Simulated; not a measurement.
# YTe: a single-point run

Wanted: a converged single-point run for YTe, and a check of what comes out. The structure is shown as the input types it.

Method: DFT, PBEsol, all-electron LAPW, scalar-relativistic.

## 1. The structure to begin with

It takes space group Fm-3m (No. 225, cubic). The conventional cell has a = 6.161 Å, b = 6.161 Å, c = 6.161 Å, α = 90.00°, β = 90.00°, γ = 90.00°. Y (site symmetry m-3m) has 6 Te at 3.08 Å as nearest neighbours. Te (site symmetry m-3m) is surrounded by 6 Y at 3.08 Å.

Structure file:

```
CELL_PARAMETERS angstrom
0.00000 3.08034 3.08034
3.08034 0.00000 3.08034
3.08034 3.08034 0.00000
ATOMIC_POSITIONS crystal
Y 0.00000 0.00000 0.00000
Te 0.50000 0.50000 0.50000
```

## 2. The calculation

File input.yaml:

```yaml
crystal:
  lattice:
    - [0.0, 3.08033751, 3.08033751]
    - [3.08033751, 0.0, 3.08033751]
    - [3.08033751, 3.08033751, 0.0]
  atoms:
    - { symbol: "Y", position: [0.0, 0.0, 0.0] }
    - { symbol: Te, position: [0.5, 0.5, 0.5] }
kpoints:
  mp_grid: { grid: [4, 4, 4] }
scf:
  occupations: { method: fermi_dirac, width: 0.08 }
  mixing: { algorithm: anderson, beta: 0.001, ndim: 1 }
  max_iter: 75
hamiltonian:
  xc: pbesol
  pseudopotentials: { kind: all_electron, lapw: { basis_error: 0.001 } }
output:
  forces: true
  stress: true
  eigenvalues: true
```

Launch:

```console
> dft run input.yaml --threads 1 --pin off --max-ram 2048MiB --backend cpu --events-out ev --progress --plain --runs-dir out
```

What happens when this is run?

The run converged and reported no error. Convergence says nothing about whether the input makes sense.

In the input, scf.mixing.algorithm is anderson; scf.mixing.beta is 0.001; scf.mixing.ndim is 1. What could go wrong: mixing too weak. The residual crept for many cycles and then fell at once, which so weak a step can't do by itself: the program changed its mixing. Several mixing settings were changed at once, so this run can't tell how much each is to blame.

To check: delete scf.mixing.algorithm, scf.mixing.beta and scf.mixing.ndim (the default then holds).

Cost: of two timed runs behind this (inputs of 2 atoms), the shorter needed 2.2 s of wall time and the longer 11 s, on one thread (processor not recorded). The program was a development build.
